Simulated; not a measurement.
SnS under changes of volume

One of the cells (24.389 Å³/atom); the others are scaled copies at fixed shape and fractional positions:

```
Sn S
1.0
     0.00000    2.90000    2.90000
     2.90000    0.00000    2.90000
     2.90000    2.90000    0.00000
Sn S
1 1
Cartesian
  2.9000 2.9000 2.9000
  0.0000 0.0000 0.0000
```

Measurements of this composition are mostly on another form, of space group No. 62.

* Program: an electronic-structure code
* Functional: PBEsol
* Potentials or basis: all-electron LAPW, scalar-relativistic
* Cutoff: 181 eV (chosen from the basis error)
* Basis error allowed: 0.001 eV/atom
* k mesh: 8 × 8 × 8
* Occupations: fermi-dirac, width 0.05 eV
* Spin: no spin polarisation

| volume (Å³/atom) | energy over the lowest point (meV/atom) | pressure (GPa) | gap on the mesh (eV) |
| --- | --- | --- | --- |
| 22.926 | 3.87 | 2.0 | 0.73 |
| 23.413 | 0.00 | 0.6 | 0.71 |
| 23.901 | 0.16 | -0.7 | 0.68 |
| 24.389 | 3.97 | -1.8 | 0.66 |
| 24.877 | 11.05 | -2.8 | 0.62 |
| 25.365 | ? | ? | ? |
| 25.852 | 33.80 | -4.6 | 0.45 |

**Question.** What does the run at 25.365 Å³/atom give?

**Answer.** Energy over the lowest point 21.09 meV/atom; pressure -3.7 GPa; gap on the mesh 0.53 eV.

Worked out: A Birch-Murnaghan fit of order 3 (a polynomial in V^(-2/3)) to the other rows has its minimum at 23.63 Å³/atom with B0 = V·E''(V) = 61 GPa and B' = 4.0. It gives 21.10 meV/atom at 25.365 Å³/atom, against the run's 21.09, and -dE/dV = -3.8 GPa, against -3.7. A parabola through the other rows of the gap, of slope -3.84 eV per unit of ln V there, gives 0.54 eV, against the run's 0.53.

Energies are extrapolated to zero smearing.

Caveats: spin-orbit coupling is left out, which moves the levels of the heavy elements.

A mesh can miss the band edges.

Cost: 7 timed runs behind this (PBEsol single point; inputs of 2 atoms) needed 4.9 to 5.1 s of wall time each (median 5 s), on one thread of Arm Neoverse V1. Launch command: `dft run input.yaml --threads 1 --pin off --max-ram 3072MiB --backend cpu --events-out ev --progress --plain --runs-dir out`. The hosts were shared, so the times are rough. The program was a development build.
